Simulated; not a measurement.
# Settings and field gradients in Sc₂Si₂O₇

Cell: a COD entry, its atoms then relaxed with PBE in this cell.

```cif
data_Sc2Si2O7
_symmetry_space_group_name_H-M 'C2/m'
_symmetry_Int_Tables_number 12
_cell_length_a 6.5600
_cell_length_b 8.5800
_cell_length_c 4.7400
_cell_angle_alpha 90.000
_cell_angle_beta 103.130
_cell_angle_gamma 90.000
loop_
_atom_site_label
_atom_site_type_symbol
_atom_site_symmetry_multiplicity
_atom_site_Wyckoff_symbol
_atom_site_fract_x
_atom_site_fract_y
_atom_site_fract_z
Sc Sc 4 h 0.5000 0.8105 0.5000
Si Si 4 i 0.2233 0.0000 0.9062
O5 O 2 a 0.0000 0.0000 0.0000
O6 O 4 i 0.3947 0.0000 0.2196
O8 O 8 j 0.2345 0.1575 0.7111
```

One atom of each set is listed; the run and its k-mesh use a cell of 11 atoms with edges of 5.40, 5.40, 4.74 Å.

Reference run. Level of theory: DFT, PBE, plane waves and PAW, scalar-relativistic, 420 eV cutoff, Γ-centred 5×5×5 k-points, Fermi–Dirac smearing 0.02 eV.

It gives V_zz (10²¹ V/m²) O5 9.76 (η 0.13), Sc 3.87 (η 0.39), Si 1.98 (η 0.35), among others. Each of these runs changes the input as listed (caps on SCF iterations aside):

A. hamiltonian.hubbard: not typed → {sites: [{species: Sc, l: d, u_eff: 8.0}], double_counting: amf}
B. scf.max_iter: not typed → 2

**Question.** Which of these changes matter for the gradients?

**Answer.** 

```json
{"run": "A", "O5 V_zz (η)": "9.76 (0.14)", "Sc V_zz (η)": "4.00 (0.38)", "Si V_zz (η)": "2.02 (0.35)", "largest change of a gradient tensor, all atoms": "0.64", "note": "converged"}
{"run": "B", "O5 V_zz (η)": "–", "Sc V_zz (η)": "–", "Si V_zz (η)": "–", "largest change of a gradient tensor, all atoms": "–", "note": "not converged"}
```

Run A moves a gradient tensor by up to 0.64, on O8 (V_zz from 5.08 to 5.12). Run B holds a cap of too few SCF iterations.

On the reference run: The database positions were far from equilibrium, so the relaxed structure may not be the compound's real one.

Run times: 3 timed runs behind this (inputs of 11 atoms; 1 unconverged or failed) lasted 4.8 to 40 s of wall time each, on one thread of Intel Xeon 6975P-C (Granite Rapids). Launch command: `dft run input.yaml --threads 1 --pin off --max-ram 2560MiB --backend cpu --events-out ev --progress --plain --runs-dir out`. The hosts were shared, and the program was a development build.
